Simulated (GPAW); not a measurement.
Crystal: Te2Pd (Merenskyite).

```xyz
3
Lattice="4.0365 0.0000 0.0000 -2.0183 3.4957 0.0000 0.0000 0.0000 5.1262" Properties=species:S:1:pos:R:3 pbc="T T T"
Te    2.0183    1.1652    3.8446
Te    0.0000    2.3305    1.2815
Pd    0.0000    0.0000    0.0000
```

Base run:

* Program: GPAW 26.7.0
* Functional: RPBE
* Potentials or basis: the program's PAW data sets (release 1.2.1) made for this functional
* Cutoff: 600 eV
* Basis: pw
* k mesh: 8 × 8 × 5
* Occupations: fermi-dirac, width 0.05 eV
* Spin: no spin polarisation

Its results: pressure 8.5 GPa; largest force 1.004 eV/Å.

**Question.** The run is repeated on the same cell with these changes: functional from RPBE to revPBE; band points from 80 to 60. What comes out?

**Answer.** Pressure 7.9 GPa; largest force 0.977 eV/Å.

Caveats: the cell's inner coordinates are idealised or old, which leaves forces on the atoms.

Wall time of the runs with 3 atoms in the input: revPBE band structure, 1.8 min; RPBE band structure, 2.1 min. They ran on one thread of Arm Neoverse V2. This isn't a like-for-like benchmark. The hosts were shared with other jobs, which can slow a run.
